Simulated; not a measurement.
## Al5C3N: 27Al NMR of the central transition

Cell: a computed structure from the Materials Project (it need not be an observed phase), taken as it stands.

Space group P6_3mc (No. 186); a = 3.3087, c = 21.8276 Å, γ = 120.00°.

| site | Wyckoff | site symmetry | x | y | z |
| --- | --- | --- | --- | --- | --- |
| Al1 | 2a | 3m. | 0.0000 | 0.0000 | 0.6590 |
| Al2 | 2b | 3m. | 0.3333 | 0.6667 | 0.0447 |
| Al3 | 2b | 3m. | 0.3333 | 0.6667 | 0.2624 |
| Al4 | 2b | 3m. | 0.6667 | 0.3333 | 0.9528 |
| Al6 | 2a | 3m. | 0.0000 | 0.0000 | 0.8475 |
| C11 | 2a | 3m. | 0.0000 | 0.0000 | 0.2489 |
| C12 | 2b | 3m. | 0.3333 | 0.6667 | 0.3658 |
| C14 | 2a | 3m. | 0.0000 | 0.0000 | 0.5023 |
| N | 2b | 3m. | 0.3333 | 0.6667 | 0.1297 |

One atom of each set is listed.

The numbers come from a DFT calculation (r2SCAN, plane waves and PAW, scalar-relativistic, 500 eV cutoff, Γ-centred 10×10×2 k-points, Fermi–Dirac smearing 0.02 eV).

27Al has I = 5/2 and Q = 146.6 mb (Pyykkö 2018); at 21.1 T its Larmor frequency is ν₀ = 234.3 MHz. Only the quadrupole interaction is simulated: positions count from each site's isotropic chemical shift, and J coupling is left out, as are shift anisotropy and dipolar coupling, which fast spinning averages.

Question: What does the 27Al spectrum (fast magic-angle spinning) show for each site?

Answer: 

| site | first shell | C_Q (MHz) | η | P_Q (MHz) | δ_QIS (ppm) | breadth (kHz) |
| --- | --- | --- | --- | --- | --- | --- |
| Al1 | 1 C at 1.96 Å, 3 N at 2.02 Å | -7.60 | 0.00 | 7.60 | -6.32 | 3.17 |
| Al2 | 1 N at 1.85 Å, 3 C at 2.12 Å | -11.6 | 0.00 | 11.6 | -14.7 | 7.39 |
| Al3 | 4 C at 1.93–2.26 Å; also 1 N at 2.90 Å | 22.4 | 0.00 | 22.4 | -54.7 | 27.4 |
| Al4 | 4 C at 1.90–2.19 Å | -16.5 | 0.00 | 16.5 | -29.8 | 15.0 |
| Al6 | 4 C at 1.95–2.15 Å | 14.4 | 0.00 | 14.4 | -22.7 | 11.4 |

δ_QIS = −(ν_Q²/30ν₀²)[I(I+1) − 3/4](1 + η²/3) × 10⁶ ppm with ν_Q = 3|C_Q|/[2I(2I−1)]; it falls as 1/B₀² in ppm, and the breadth as 1/B₀ in kHz.

The broadest static pattern spans 67 kHz. The table holds for spinning faster than that; slower spinning leaves sidebands.

An axis of threefold or higher order runs through Al1, Al2, Al3, Al4 and Al6, so V_zz lies along it and η is zero.

With these PAW files V_zz is typically within 2 to 3 % of all-electron values, but misses above 10 % occur on Al.

Hardware: 1 thread of Arm Neoverse V1 (aarch64; 8 cores open to the job, memory cap 2.5 GiB, no GPU), a shared host with a load of 0.4 a core. Wall time 73 s, CPU time 73 s, peak memory 0.86 GiB.
